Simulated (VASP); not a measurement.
AgAu:

```xyz
2
Lattice="1.4576 0.8415 4.7306 -1.4576 0.8415 4.7306 0.0000 -1.6831 4.7306" Properties=species:S:1:pos:R:3 pbc="T T T"
Au    0.0000    0.0000    7.0960
Ag    0.0000    0.0000    0.0000
```

The cell comes from a database or a generator and needn't be the stable form of this composition.

```yaml
Program: VASP 6.6.1
Task: single point
Functional: PBEsol
Potentials_or_basis: VASP PAW PBE potentials, release 64 (Au, Ag)
Cutoff: 520 eV
k_mesh: 11 × 11 × 11
Occupations: fermi-dirac, width 0.05 eV
Spin: no spin polarisation
```

On this cell: pressure -5.0 GPa; largest force under 0.003 eV/Å; band gap on the k mesh none (metal or under the smearing width).

The same run follows on a disturbed copy (atoms moved at random, drawn with an rms of 0.05 Å):

```
Au Ag
1.0
     1.45759    0.84154    4.73064
    -1.45759    0.84154    4.73064
     0.00000   -1.68308    4.73064
Au Ag
1 1
Cartesian
  -0.0030 -0.0444 7.1210
  0.0098 -0.0082 -0.0118
```

Task: What does the disturbed cell give?

Result: The energy (extrapolated to zero smearing) moves by +2.4 meV/atom; pressure -4.8 GPa; largest force 0.226 eV/Å; band gap on the k mesh none (metal or under the smearing width).

Forces in eV/Å, atoms in the order of the input:
```
Au   0.014  0.040 -0.222
Ag  -0.014 -0.040  0.222
```

Stress tensor (GPa, compression positive):
```
-5.53  0.01 -0.04
 0.01 -5.61 -0.05
-0.04 -0.05 -3.37
```

Caveats: the PAW data sets were made with another functional, which shifts forces and pressure a little.

Timing: of two timed runs behind this (PBEsol single point; inputs of 2 atoms), the shorter took 84 s of wall time and the longer 6.1 min, on one MPI rank of AMD EPYC 9R45 (Zen 5). Launch command: `mpirun -np 1 vasp_std > vasp.out`. The hosts were shared, so the times are rough.
